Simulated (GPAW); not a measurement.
# TiPd (P4/mmm) in GPAW: notebook, part 3 of 3

GPAW 26.7.0. Earlier steps stand in the parts before.

## 5. Relaxation of cell and atoms, PBEsol, target pressure 10 GPa, at which the enthalpy is minimised

Contents of run.py:

```python
from ase import Atoms
from ase.filters import FrechetCellFilter
from ase.io import write
from ase.optimize import BFGS
from ase.units import GPa
from gpaw import GPAW, PW, setup_paths

setup_paths.insert(0, '.')

atoms = Atoms(['Pd', 'Ti'],
              cell=[[2.81470904, 0.0, 0.0],
                    [0.0, 2.81470904, 0.0],
                    [0.0, 0.0, 3.86576424]],
              scaled_positions=[[0.5, 0.5, 0.5],
                                [0.0, 0.0, 0.0]],
              pbc=True)

calc = GPAW(mode=PW(600),
            xc='PBEsol',
            kpts={'size': (8, 8, 6), 'gamma': True},
            occupations={'name': 'fermi-dirac', 'width': 0.05},
            nbands=27,
            convergence={'density': 1e-05, 'forces': 0.0001},
            maxiter=150,
            txt='gpaw.txt')
atoms.calc = calc
opt = BFGS(FrechetCellFilter(atoms, scalar_pressure=10 * GPa), trajectory='relax.traj', logfile='-')
done = opt.run(fmax=0.02, steps=60)
calc.write('gs.gpw')
write('result.traj', atoms)
print('Converged:', done)
print('Cell:', atoms.cell.cellpar().round(4))
print('Volume:', round(atoms.get_volume(), 4))
print(atoms.get_scaled_positions().round(5))
```

Potentials or basis: PAW data sets generated in the run's folder for this functional, pw.

Command:

```console
gpaw-setup -f PBEsol Pd Ti
OMP_NUM_THREADS=1 python run.py
```

gpaw.txt:

```text
__  _  _
 | _ |_)|_||  |
 |__||  | ||/\| - 26.7.0

Input parameters:
  mode=PW(ecut=600.0),
  convergence={'density': 1e-05, 'forces': 0.0001},
  kpts=MonkhorstPack(size=(8, 8, 6), gamma=True),
  maxiter=150,
  nbands=27,
  occupations=Occupations(name='fermi-dirac', width=0.05),
  xc=XC(name='PBEsol')

Diagonalizing LCAO Hamiltonian
Converting LCAO to pw mode
   .------.
  /|      |
 * |      |
 | | Pd   |
 | |      |
 | .------.
 |/      /
 Ti-----*

Atoms  # Å, Bohr magnetons
|   | symbol |        x |        y |        z |    initial magnetic moments |
|---|--------|----------|----------|----------|-----------------------------|
| 0 |     Pd | 1.407355 | 1.407355 | 1.932882 | ( 0.0000,  0.0000,  0.0000) |
| 1 |     Ti | 0.000000 | 0.000000 | 0.000000 | ( 0.0000,  0.0000,  0.0000) |

Unit cell  # Å
| periodic |        x |        y |        z |  lengths |    angles |
|----------|----------|----------|----------|----------|-----------|
|      yes | 2.814709 | 0.000000 | 0.000000 | 2.814709 | 90.000000 |
|      yes | 0.000000 | 2.814709 | 0.000000 | 2.814709 | 90.000000 |
|      yes | 0.000000 | 0.000000 | 3.865764 | 3.865764 | 90.000000 |

Number of symmetries: 16
Symmetry operations  # r_c * U_cc + t_c -> r_c
|    | kind |            matrix            |
|----|------|------------------------------|
|  0 |  E   |  1, 0, 0,  0, 1, 0,  0, 0, 1 |
|  1 |  σ   |  1, 0, 0,  0, 1, 0,  0, 0,-1 |
|  2 |  σ   |  1, 0, 0,  0,-1, 0,  0, 0, 1 |
|  3 |  C2  |  1, 0, 0,  0,-1, 0,  0, 0,-1 |
|  4 |  σ   |  0, 1, 0,  1, 0, 0,  0, 0, 1 |
|  5 |  C2  |  0, 1, 0,  1, 0, 0,  0, 0,-1 |
|  6 |  C4  |  0, 1, 0, -1, 0, 0,  0, 0, 1 |
|  7 |  S4  |  0, 1, 0, -1, 0, 0,  0, 0,-1 |
|  8 |  C4  |  0,-1, 0,  1, 0, 0,  0, 0, 1 |
|  9 |  S4  |  0,-1, 0,  1, 0, 0,  0, 0,-1 |
| 10 |  σ   |  0,-1, 0, -1, 0, 0,  0, 0, 1 |
| 11 |  C2  |  0,-1, 0, -1, 0, 0,  0, 0,-1 |
| 12 |  σ   | -1, 0, 0,  0, 1, 0,  0, 0, 1 |
| 13 |  C2  | -1, 0, 0,  0, 1, 0,  0, 0,-1 |
| 14 |  C2  | -1, 0, 0,  0,-1, 0,  0, 0, 1 |
| 15 |  i   | -1, 0, 0,  0,-1, 0,  0, 0,-1 |
[... 176 lines left out ...]
|          6 |       -22.989 |     2.000 |
|          7 |         2.556 |     2.000 |
|          8 |         4.516 |     2.000 |
|          9 |         4.704 |     2.000 |
|         10 |         6.966 |     2.000 |
|         11 |         6.966 |     2.000 |
[... 8 lines left out ...]
|         20 |        21.940 |     0.000 |
|         21 |        21.940 |     0.000 |
|        ... |               |           |
|         26 |        30.632 |     0.000 |

No gap
No difference between direct/indirect transitions

Stress tensor  # eV/Ang^3
|        x |        y |        z |
|----------|----------|----------|
| 0.021700 | 0.000000 | 0.000000 |
| 0.000000 | 0.021700 | 0.000000 |
| 0.000000 | 0.000000 | 0.027920 |

Forces  # eV/Ang
|        x |        y |       z |
|----------|----------|---------|
| -0.00000 |  0.00000 | 0.00000 |  # Pd   0
| -0.00000 | -0.00000 | 0.00000 |  # Ti   1

Interpolating wave functions to new cell
   .------.
  /|      |
 * |      |
 | |  Pd  |
 | |      |
 | .------.
 |/      /
 Ti-----*

Atoms  # Å, Bohr magnetons
|   | symbol |         x |         y |        z |    initial magnetic moments |
|---|--------|-----------|-----------|----------|-----------------------------|
| 0 |     Pd |  1.394465 |  1.394465 | 1.913877 | ( 0.0000,  0.0000,  0.0000) |
| 1 |     Ti | -0.000000 | -0.000000 | 0.000000 | ( 0.0000,  0.0000,  0.0000) |

Unit cell  # Å
| periodic |        x |        y |        z |  lengths |    angles |
|----------|----------|----------|----------|----------|-----------|
|      yes | 2.788931 | 0.000000 | 0.000000 | 2.788931 | 90.000000 |
|      yes | 0.000000 | 2.788931 | 0.000000 | 2.788931 | 90.000000 |
|      yes | 0.000000 | 0.000000 | 3.827755 | 3.827755 | 90.000000 |

Number of symmetries: 16
Symmetry operations  # r_c * U_cc + t_c -> r_c
|    | kind |            matrix            |
|----|------|------------------------------|
|  0 |  E   |  1, 0, 0,  0, 1, 0,  0, 0, 1 |
|  1 |  σ   |  1, 0, 0,  0, 1, 0,  0, 0,-1 |
|  2 |  σ   |  1, 0, 0,  0,-1, 0,  0, 0, 1 |
|  3 |  C2  |  1, 0, 0,  0,-1, 0,  0, 0,-1 |
|  4 |  σ   |  0, 1, 0,  1, 0, 0,  0, 0, 1 |
|  5 |  C2  |  0, 1, 0,  1, 0, 0,  0, 0,-1 |
|  6 |  C4  |  0, 1, 0, -1, 0, 0,  0, 0, 1 |
|  7 |  S4  |  0, 1, 0, -1, 0, 0,  0, 0,-1 |
|  8 |  C4  |  0,-1, 0,  1, 0, 0,  0, 0, 1 |
|  9 |  S4  |  0,-1, 0,  1, 0, 0,  0, 0,-1 |
| 10 |  σ   |  0,-1, 0, -1, 0, 0,  0, 0, 1 |
| 11 |  C2  |  0,-1, 0, -1, 0, 0,  0, 0,-1 |
| 12 |  σ   | -1, 0, 0,  0, 1, 0,  0, 0, 1 |
| 13 |  C2  | -1, 0, 0,  0, 1, 0,  0, 0,-1 |
| 14 |  C2  | -1, 0, 0,  0,-1, 0,  0, 0, 1 |
| 15 |  i   | -1, 0, 0,  0,-1, 0,  0, 0,-1 |
[... 192 lines left out ...]
No gap
No difference between direct/indirect transitions

Stress tensor  # eV/Ang^3
|         x |         y |         z |
|-----------|-----------|-----------|
| -0.007286 |  0.000000 |  0.000000 |
|  0.000000 | -0.007286 |  0.000000 |
|  0.000000 |  0.000000 | -0.003971 |

Forces  # eV/Ang
|       x |       y |       z |
|---------|---------|---------|
| 0.00000 | 0.00000 | 0.00000 |  # Pd   0
| 0.00000 | 0.00000 | 0.00000 |  # Ti   1

Interpolating wave functions to new cell

           Pd

       Ti

Atoms  # Å, Bohr magnetons
|   | symbol |        x |        y |         z |    initial magnetic moments |
|---|--------|----------|----------|-----------|-----------------------------|
| 0 |     Pd | 1.372300 | 1.372300 |  1.881642 | ( 0.0000,  0.0000,  0.0000) |
| 1 |     Ti | 0.000000 | 0.000000 | -0.000000 | ( 0.0000,  0.0000,  0.0000) |

Unit cell  # Å
| periodic |         x |         y |        z |  lengths |    angles |
|----------|-----------|-----------|----------|----------|-----------|
|      yes |  2.744600 | -0.000000 | 0.000000 | 2.744600 | 90.000000 |
|      yes |  0.000000 |  2.744600 | 0.000000 | 2.744600 | 90.000000 |
|      yes | -0.000000 |  0.000000 | 3.763284 | 3.763284 | 90.000000 |

Number of symmetries: 16
Symmetry operations  # r_c * U_cc + t_c -> r_c
|    | kind |            matrix            |
|----|------|------------------------------|
|  0 |  E   |  1, 0, 0,  0, 1, 0,  0, 0, 1 |
|  1 |  σ   |  1, 0, 0,  0, 1, 0,  0, 0,-1 |
|  2 |  σ   |  1, 0, 0,  0,-1, 0,  0, 0, 1 |
|  3 |  C2  |  1, 0, 0,  0,-1, 0,  0, 0,-1 |
|  4 |  σ   |  0, 1, 0,  1, 0, 0,  0, 0, 1 |
|  5 |  C2  |  0, 1, 0,  1, 0, 0,  0, 0,-1 |
|  6 |  C4  |  0, 1, 0, -1, 0, 0,  0, 0, 1 |
|  7 |  S4  |  0, 1, 0, -1, 0, 0,  0, 0,-1 |
|  8 |  C4  |  0,-1, 0,  1, 0, 0,  0, 0, 1 |
|  9 |  S4  |  0,-1, 0,  1, 0, 0,  0, 0,-1 |
| 10 |  σ   |  0,-1, 0, -1, 0, 0,  0, 0, 1 |
| 11 |  C2  |  0,-1, 0, -1, 0, 0,  0, 0,-1 |
| 12 |  σ   | -1, 0, 0,  0, 1, 0,  0, 0, 1 |
| 13 |  C2  | -1, 0, 0,  0, 1, 0,  0, 0,-1 |
| 14 |  C2  | -1, 0, 0,  0,-1, 0,  0, 0, 1 |
| 15 |  i   | -1, 0, 0,  0,-1, 0,  0, 0,-1 |
[... 193 lines left out ...]
No gap
No difference between direct/indirect transitions

Stress tensor  # eV/Ang^3
|         x |         y |         z |
|-----------|-----------|-----------|
| -0.067353 |  0.000000 |  0.000000 |
|  0.000000 | -0.067353 |  0.000000 |
|  0.000000 |  0.000000 | -0.069670 |

Forces  # eV/Ang
|        x |       y |       z |
|----------|---------|---------|
| -0.00000 | 0.00000 | 0.00000 |  # Pd   0
|  0.00000 | 0.00000 | 0.00000 |  # Ti   1

Interpolating wave functions to new cell

           Pd

       Ti

Atoms  # Å, Bohr magnetons
|   | symbol |        x |        y |         z |    initial magnetic moments |
|---|--------|----------|----------|-----------|-----------------------------|
| 0 |     Pd | 1.374159 | 1.374159 |  1.884696 | ( 0.0000,  0.0000,  0.0000) |
| 1 |     Ti | 0.000000 | 0.000000 | -0.000000 | ( 0.0000,  0.0000,  0.0000) |

Unit cell  # Å
| periodic |         x |         y |        z |  lengths |    angles |
|----------|-----------|-----------|----------|----------|-----------|
|      yes |  2.748319 |  0.000000 | 0.000000 | 2.748319 | 90.000000 |
|      yes |  0.000000 |  2.748319 | 0.000000 | 2.748319 | 90.000000 |
|      yes | -0.000000 | -0.000000 | 3.769392 | 3.769392 | 90.000000 |

Number of symmetries: 16
Symmetry operations  # r_c * U_cc + t_c -> r_c
|    | kind |            matrix            |
|----|------|------------------------------|
|  0 |  E   |  1, 0, 0,  0, 1, 0,  0, 0, 1 |
|  1 |  σ   |  1, 0, 0,  0, 1, 0,  0, 0,-1 |
|  2 |  σ   |  1, 0, 0,  0,-1, 0,  0, 0, 1 |
|  3 |  C2  |  1, 0, 0,  0,-1, 0,  0, 0,-1 |
|  4 |  σ   |  0, 1, 0,  1, 0, 0,  0, 0, 1 |
|  5 |  C2  |  0, 1, 0,  1, 0, 0,  0, 0,-1 |
|  6 |  C4  |  0, 1, 0, -1, 0, 0,  0, 0, 1 |
|  7 |  S4  |  0, 1, 0, -1, 0, 0,  0, 0,-1 |
|  8 |  C4  |  0,-1, 0,  1, 0, 0,  0, 0, 1 |
|  9 |  S4  |  0,-1, 0,  1, 0, 0,  0, 0,-1 |
| 10 |  σ   |  0,-1, 0, -1, 0, 0,  0, 0, 1 |
| 11 |  C2  |  0,-1, 0, -1, 0, 0,  0, 0,-1 |
| 12 |  σ   | -1, 0, 0,  0, 1, 0,  0, 0, 1 |
| 13 |  C2  | -1, 0, 0,  0, 1, 0,  0, 0,-1 |
| 14 |  C2  | -1, 0, 0,  0,-1, 0,  0, 0, 1 |
| 15 |  i   | -1, 0, 0,  0,-1, 0,  0, 0,-1 |
[... 191 lines left out ...]
No gap
No difference between direct/indirect transitions

Stress tensor  # eV/Ang^3
|         x |         y |         z |
|-----------|-----------|-----------|
| -0.061536 |  0.000000 |  0.000000 |
|  0.000000 | -0.061536 |  0.000000 |
|  0.000000 |  0.000000 | -0.063205 |

Forces  # eV/Ang
|        x |       y |       z |
|----------|---------|---------|
|  0.00000 | 0.00000 | 0.00000 |  # Pd   0
| -0.00000 | 0.00000 | 0.00000 |  # Ti   1

# Writing to gs.gpw (mode='')
```

It took 2.2 min on 1 thread of Intel Xeon Platinum 8259CL at 2.50GHz (Skylake/Cascade Lake), shared host; peak memory 0.24 GiB.

What came out:

- Free energy: -12.8330 eV
- Relaxed volume: 14.24 Å³/atom
- Relaxed cell: a = 2.748 Å, b = 2.748 Å, c = 3.769 Å, α = 90.00°, β = 90.00°, γ = 90.00°
- Space group after relaxing (to 0.05 Å): P4/mmm (No. 123)
- Energy change on relaxing (the enthalpy is what falls): +20.7 meV/atom
- Ionic steps: 4
- Pressure after relaxing: 9.9 GPa
- Band gap on the k mesh: none (metal or under the smearing width)

The path:
| step | energy change (eV) | largest force (eV/Å) | pressure (GPa) | volume (Å³) |
| --- | --- | --- | --- | --- |
| 1 | 0.0000 | 0.0000 | -3.81 | 30.63 |
| 2 | -0.0053 | 0.0000 | 0.99 | 29.77 |
| 3 | 0.0499 | 0.0000 | 10.91 | 28.35 |
| 4 | 0.0415 | 0.0000 | 9.95 | 28.47 |

Final structure:
```
Pd Ti
1.0
     2.74832    0.00000    0.00000
     0.00000    2.74832    0.00000
     0.00000    0.00000    3.76939
Pd Ti
1 1
Cartesian
  1.3742 1.3742 1.8847
  0.0000 0.0000 0.0000
```

Levels at points of the mesh, in eV from the Fermi level:
```csv
k point,band 11,band 12,band 13,band 14,band 15,band 16,band 17,band 18
"(0.00, 0.00, 0.00)",-3.18,-3.18,-1.99,-0.55,0.69,3.00,3.00,3.29
"(0.00, 0.00, 0.50)",-2.86,-2.86,-2.80,-1.91,-1.25,1.10,1.81,1.81
"(0.50, 0.00, 0.00)",-3.15,-2.88,-2.60,-0.97,-0.63,1.39,1.44,2.35
"(0.50, 0.00, 0.50)",-3.49,-3.13,-0.07,0.10,0.18,0.56,2.40,2.99
"(0.50, 0.50, 0.00)",-5.27,-0.92,0.49,2.55,2.55,2.66,2.66,2.84
"(0.50, 0.50, 0.50)",-2.64,-2.50,-1.24,-1.24,-0.92,2.20,4.23,9.09
```

Caveat: the real-space grid changes only in steps as the cell moves.

## 6. Relaxation of cell and atoms, PBEsol, target pressure 20 GPa, at which the enthalpy is minimised

run.py: that of step 5 with these lines changed.

```diff
@@ -26,3 +26,3 @@
 atoms.calc = calc
-opt = BFGS(FrechetCellFilter(atoms, scalar_pressure=10 * GPa), trajectory='relax.traj', logfile='-')
+opt = BFGS(FrechetCellFilter(atoms, scalar_pressure=20 * GPa), trajectory='relax.traj', logfile='-')
 done = opt.run(fmax=0.02, steps=60)
```

Potentials or basis: PAW data sets generated in the run's folder for this functional, pw.

Command:

```console
gpaw-setup -f PBEsol Pd Ti
OMP_NUM_THREADS=1 python run.py
```

gpaw.txt:

```text
__  _  _
 | _ |_)|_||  |
 |__||  | ||/\| - 26.7.0

Input parameters:
  mode=PW(ecut=600.0),
  convergence={'density': 1e-05, 'forces': 0.0001},
  kpts=MonkhorstPack(size=(8, 8, 6), gamma=True),
  maxiter=150,
  nbands=27,
  occupations=Occupations(name='fermi-dirac', width=0.05),
  xc=XC(name='PBEsol')

Diagonalizing LCAO Hamiltonian
Converting LCAO to pw mode
   .------.
  /|      |
 * |      |
 | | Pd   |
 | |      |
 | .------.
 |/      /
 Ti-----*

Atoms  # Å, Bohr magnetons
|   | symbol |        x |        y |        z |    initial magnetic moments |
|---|--------|----------|----------|----------|-----------------------------|
| 0 |     Pd | 1.407355 | 1.407355 | 1.932882 | ( 0.0000,  0.0000,  0.0000) |
| 1 |     Ti | 0.000000 | 0.000000 | 0.000000 | ( 0.0000,  0.0000,  0.0000) |

Unit cell  # Å
| periodic |        x |        y |        z |  lengths |    angles |
|----------|----------|----------|----------|----------|-----------|
[... 1243 lines left out ...]
|      yes |  0.000000 | -0.000000 | 3.728880 | 3.728880 | 90.000000 |

Number of symmetries: 16
Symmetry operations  # r_c * U_cc + t_c -> r_c
|    | kind |            matrix            |
|----|------|------------------------------|
|  0 |  E   |  1, 0, 0,  0, 1, 0,  0, 0, 1 |
|  1 |  σ   |  1, 0, 0,  0, 1, 0,  0, 0,-1 |
|  2 |  σ   |  1, 0, 0,  0,-1, 0,  0, 0, 1 |
|  3 |  C2  |  1, 0, 0,  0,-1, 0,  0, 0,-1 |
|  4 |  σ   |  0, 1, 0,  1, 0, 0,  0, 0, 1 |
|  5 |  C2  |  0, 1, 0,  1, 0, 0,  0, 0,-1 |
|  6 |  C4  |  0, 1, 0, -1, 0, 0,  0, 0, 1 |
|  7 |  S4  |  0, 1, 0, -1, 0, 0,  0, 0,-1 |
|  8 |  C4  |  0,-1, 0,  1, 0, 0,  0, 0, 1 |
[... 200 lines left out ...]
Stress tensor  # eV/Ang^3
|         x |         y |         z |
|-----------|-----------|-----------|
| -0.125786 |  0.000000 |  0.000000 |
|  0.000000 | -0.125786 |  0.000000 |
|  0.000000 |  0.000000 | -0.128461 |

Forces  # eV/Ang
|       x |       y |       z |
|---------|---------|---------|
| 0.00000 | 0.00000 | 0.00000 |  # Pd   0
| 0.00000 | 0.00000 | 0.00000 |  # Ti   1

Interpolating wave functions to new cell

           Pd
[... 473 lines left out ...]
Stress tensor  # eV/Ang^3
|         x |         y |         z |
|-----------|-----------|-----------|
| -0.125169 |  0.000000 |  0.000000 |
|  0.000000 | -0.125169 |  0.000000 |
|  0.000000 |  0.000000 | -0.125135 |

Forces  # eV/Ang
|       x |       y |       z |
|---------|---------|---------|
| 0.00000 | 0.00000 | 0.00000 |  # Pd   0
| 0.00000 | 0.00000 | 0.00000 |  # Ti   1

# Writing to gs.gpw (mode='')
```

stdout:

```text
Step          Energy          fmax
BFGS:    0       -9.052298        2.339133
BFGS:    1       -9.226341        1.389822
BFGS:    2       -9.309945        0.267429
BFGS:    3       -9.312705        0.040613
BFGS:    4       -9.312702        0.045182
BFGS:    5       -9.312841        0.049515
BFGS:    6       -9.312958        0.026765
BFGS:    7       -9.313047        0.004623
Converged: True
Cell: [ 2.702   2.702   3.7386 90.     90.     90.    ]
Volume: 27.2943
[[0.5 0.5 0.5]
 [0.  0.  0. ]]
```

It took 3.5 min on 1 thread of Intel Xeon Platinum 8259CL at 2.50GHz (Skylake/Cascade Lake), shared host; peak memory 0.33 GiB.

What came out:

```yaml
Free_energy: -12.7202 eV
Relaxed_volume: 13.65 Å³/atom
Relaxed_cell: a = 2.702 Å, b = 2.702 Å, c = 3.739 Å, α = 90.00°, β = 90.00°, γ = 90.00°
Space_group_after_relaxing_to_0.05_Å: P4/mmm (No. 123)
Energy_change_on_relaxing_the_enthalpy_is_what_falls: +76.9 meV/atom
Ionic_steps: 8
Pressure_after_relaxing: 20.1 GPa
Band_gap_on_the_k_mesh: none (metal or under the smearing width)
```

Step by step:
| step | energy change (eV) | largest force (eV/Å) | pressure (GPa) | volume (Å³) |
| --- | --- | --- | --- | --- |
| 1 | 0.0000 | 0.0000 | -3.81 | 30.63 |
| 2 | 0.0073 | 0.0000 | 4.87 | 29.17 |
| 3 | 0.1849 | 0.0000 | 22.38 | 27.07 |
| 4 | 0.1500 | 0.0000 | 19.83 | 27.33 |
| 5 | 0.1518 | 0.0000 | 19.96 | 27.31 |
| 6 | 0.1566 | 0.0000 | 20.30 | 27.27 |
| 7 | 0.1560 | 0.0000 | 20.23 | 27.28 |
| 8 | 0.1538 | 0.0000 | 20.05 | 27.29 |

Final structure:
```
Pd Ti
1.0
     2.70197    0.00000    0.00000
     0.00000    2.70197    0.00000
     0.00000    0.00000    3.73862
Pd Ti
1 1
Cartesian
  1.3510 1.3510 1.8693
  0.0000 0.0000 0.0000
```

Levels at points of the mesh, in eV from the Fermi level:
```
           k point  band 11  band 12  band 13  band 14  band 15  band 16  band 17  band 18
(0.00, 0.00, 0.00)    -3.30    -3.30    -2.01    -0.63     0.70     3.19     3.19     3.35
(0.00, 0.00, 0.50)    -2.95    -2.95    -2.92    -1.93    -1.36     1.07     1.93     1.93
(0.50, 0.00, 0.00)    -3.28    -2.93    -2.68    -1.08    -0.69     1.52     1.60     2.49
(0.50, 0.00, 0.50)    -3.63    -3.23    -0.10     0.19     0.19     0.67     2.53     3.17
(0.50, 0.50, 0.00)    -5.52    -0.86     0.56     2.69     2.69     2.86     2.86     3.03
(0.50, 0.50, 0.50)    -2.75    -2.68    -1.30    -1.30    -0.86     2.29     4.52     9.44
```

Caveat: the real-space grid changes only in steps as the cell moves.

## 7. For comparison

An earlier run on the cell as given: functional PBEsol; potentials or basis PAW data sets generated in the run's folder for this functional; cutoff 600 eV; basis pw; k mesh 9 × 9 × 7; occupations fermi-dirac, width 0.05 eV; no spin polarisation.

* Pressure: -3.9 GPa
* Band gap on the k mesh: none (metal or under the smearing width)

## 8. The runs side by side

```tsv
task	cell	k mesh	optimizer	fmax	max steps	convergence	target pressure	gap on the mesh (eV)	pressure (GPa)
relaxation of cell and atoms	relaxed	8 × 8 × 6	BFGS	0.02 eV/Å	60	density=1e-05 forces=0.0001	-	none	-0.1
relaxation of cell and atoms	relaxed to 2 GPa	8 × 8 × 6	BFGS	0.02 eV/Å	60	density=1e-05 forces=0.0001	2 GPa	none	2.0
relaxation of cell and atoms	relaxed to 5 GPa	8 × 8 × 6	BFGS	0.02 eV/Å	60	density=1e-05 forces=0.0001	5 GPa	none	5.0
relaxation of cell and atoms	relaxed to 10 GPa	8 × 8 × 6	BFGS	0.02 eV/Å	60	density=1e-05 forces=0.0001	10 GPa	none	9.9
relaxation of cell and atoms	relaxed to 20 GPa	8 × 8 × 6	BFGS	0.02 eV/Å	60	density=1e-05 forces=0.0001	20 GPa	none	20.1
single point	as given	9 × 9 × 7	-	-	-	-	-	none	-3.9
```

Alike in all rows: level PBEsol; potentials or basis PAW data sets generated in the run's folder for this functional, pw; no spin polarisation; cutoff (eV) 600; smearing fermi-dirac 0.05 eV.

Caveats: the real-space grid changes only in steps as the cell moves (some runs).

Total energies depend on the potentials used, so only differences within one code and one set of settings carry meaning.
